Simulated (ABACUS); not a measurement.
Crystal: ZrGeSb.

```
Sb Zr Ge
1.0
     3.82163    0.00000    0.00000
     0.00000    3.82163    0.00000
     0.00000    0.00000    8.71515
Sb Zr Ge
2 2 2
Direct
  0.00000 0.50000 0.38833
  0.50000 0.00000 0.61167
  0.00000 0.50000 0.75059
  0.50000 0.00000 0.24941
  0.00000 0.00000 0.00000
  0.50000 0.50000 0.00000
```

The cell comes from a database or a generator and needn't be the stable form of this composition.

| Quantity | Value |
| --- | --- |
| Program | ABACUS 3.10.1 |
| Task | single point |
| Functional | PBE |
| Potentials or basis | PseudoDojo NC SR 0.4.1 PBE standard |
| Cutoff | 1102 eV |
| Density cutoff | 4408 eV |
| Basis | plane waves |
| k mesh | 7 × 7 × 3 |
| Occupations | fermi-dirac, width 0.05 eV |
| Spin | no spin polarisation |

On this cell: pressure 1.0 GPa; largest force 0.043 eV/Å; band gap on the k mesh none (metal or under the smearing width).

The same run follows on a disturbed copy (atoms moved at random, drawn with an rms of 0.05 Å):

```
CELL_PARAMETERS angstrom
3.82163 0.00000 0.00000
0.00000 3.82163 0.00000
0.00000 0.00000 8.71515
ATOMIC_POSITIONS crystal
Sb 0.99416 0.50523 0.38332
Sb 0.49821 0.99410 0.61178
Zr 0.99959 0.50135 0.75162
Zr 0.49429 0.01160 0.24534
Ge 0.99451 0.99275 0.99634
Ge 0.48855 0.49828 0.00084
```

Task: What changes?

Result: The energy (extrapolated to zero smearing) moves by +5.2 meV/atom; pressure 1.3 GPa; largest force 0.483 eV/Å; band gap on the k mesh none (metal or under the smearing width).

Forces in eV/Å, atoms in the order of the input:
```
Sb   0.031  0.122  0.228
Sb   0.010  0.227 -0.144
Zr  -0.139 -0.180 -0.337
Zr   0.011 -0.377  0.302
Ge  -0.059  0.168  0.100
Ge   0.147  0.040 -0.149
```

Stress tensor (GPa, compression positive):
```
 1.54 -0.02  0.09
-0.02  1.86 -0.08
 0.09 -0.08  0.39
```

Caveats: there are fewer bands than atomic start orbitals, so a level may be missed at k points of high symmetry.

Timing: of two timed runs behind this (PBE single point; inputs of 6 atoms), the shorter took 43 s of wall time and the longer 2.4 min, on 4 MPI ranks of AMD EPYC 9B14 (Zen 4). Launch command: `OMP_NUM_THREADS=1 mpirun -np 4 abacus > log`. The hosts were shared with other jobs, which can slow a run.
